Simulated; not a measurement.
Is this NbTe2 structure a true minimum?

It was relaxed at this level from a Materials Project cell.

Computed with DFT PBE, scalar-relativistic, plane waves, PAW. Cutoff 420 eV; k points 12×12×8 on the computed 3-atom cell (Γ-centred); Gaussian smearing, width 0.10 eV; no spin polarisation.

The cell below (3 atoms, space group P-3m1 (No. 164)) is relaxed within its symmetry.

```cif
data_structure
_symmetry_space_group_name_H-M 'P 1'
_symmetry_Int_Tables_number 1
_cell_length_a 3.6837
_cell_length_b 3.6837
_cell_length_c 7.3609
_cell_angle_alpha 90.000
_cell_angle_beta 90.000
_cell_angle_gamma 120.000
_cell_volume 86.50
loop_
_atom_site_label
_atom_site_type_symbol
_atom_site_fract_x
_atom_site_fract_y
_atom_site_fract_z
_atom_site_occupancy
Nb1 Nb 0.00000 0.00000 0.00000 1
Te1 Te 0.66667 0.33333 0.74968 1
Te2 Te 0.33333 0.66667 0.25032 1
```

For the test a repeat of it with 6 atoms (edges 3.68, 6.38, 7.36 Å) was strained at random (σ = 1.5 % a component), the atoms were moved at random (σ = 0.05 Å), and all was relaxed again on a coarse 6×4×4 mesh (in the run’s order of axes) with 0.20 eV smearing, with no symmetry imposed.

No dispersion correction is applied, so the spacing and binding between layers, chains or molecules are poorly described. These runs have no spin–orbit coupling, which can matter for Te.

Problem. What happens?

Solution. It returns, within 1 meV/atom of the unmoved cell on that mesh and with the same symmetry when read at 0.1 Å (C2/m at 0.01 Å, so small strains and shifts remain). No instability shows in this cell; modes of other wave vectors, which need another repeat, aren't tested. Another cell of NbTe2 relaxed alike, in C2/m (a cell as deposited in COD), lies 37 meV/atom lower, so this cell isn't the stable form at this level.

Wall time of the runs, where recorded: PBE single point (6 atoms), 6.6 s; PBE cell relaxation (3 runs, 3 to 9 atoms), 40 s to 5.2 min each. They ran on one thread of AMD EPYC 9R45 (Zen 5). Launch command: `dft run input.yaml --threads 1 --pin off --max-ram 2560MiB --backend cpu --events-out ev --progress --plain --runs-dir out`. The times give a sense of scale, and aren't a controlled comparison. The hosts were shared, and the program was a development build.
